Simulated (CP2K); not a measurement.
AlRh under changes of volume

One of the cells (13.196 Å³/atom); the others are scaled copies at fixed shape and fractional positions:

```
CELL_PARAMETERS angstrom
2.97732 0.00000 0.00000
0.00000 2.97732 0.00000
0.00000 0.00000 2.97732
ATOMIC_POSITIONS crystal
Rh 0.50000 0.50000 0.50000
Al 0.00000 0.00000 0.00000
```

The cell comes from a database or a generator and needn't be the stable form of this composition.

* Program: CP2K 2026.2
* Functional: r2SCAN
* Potentials or basis: POTENTIAL_UZH Rh GTH-SCAN-q17, Al GTH-SCAN-q3; TZVP-MOLOPT-SCAN-GTH basis
* Density cutoff: 9184 eV
* k mesh: 9 × 9 × 9
* Occupations: fermi-dirac, width 0.05 eV
* Spin: no spin polarisation

```csv
volume (Å³/atom),energy over the lowest point (meV/atom),pressure (GPa)
12.404,71.40,22.0
12.668,40.25,15.9
12.932,18.33,10.4
13.196,5.32,5.5
13.460,0.00,1.1
13.724,?,?
13.988,9.38,-6.5
```

What does the run at 13.724 Å³/atom give?

Energy over the lowest point 1.58 meV/atom; pressure -2.9 GPa.

Worked out: A Birch-Murnaghan fit of order 3 (a polynomial in V^(-2/3)) to the other rows has its minimum at 13.53 Å³/atom with B0 = V·E''(V) = 210 GPa and B' = 4.4. It gives 1.54 meV/atom at 13.724 Å³/atom, against the run's 1.58, and -dE/dV = -2.9 GPa, against -2.9.

Energies are extrapolated to zero smearing.

Caveats: the basis of atomic orbitals isn't converged, which shifts pressures, moduli and gaps.

Run times: 7 timed runs behind this (r2SCAN single point; inputs of 2 atoms) took 3.5 to 4.8 min of wall time each (median 3.9 min), on one thread of Intel Xeon Platinum 8259CL (Skylake/Cascade Lake). Launch command: `OMP_NUM_THREADS=1 cp2k.psmp -i alrh_eos.inp -o alrh_eos.out`. The hosts were shared with other jobs.
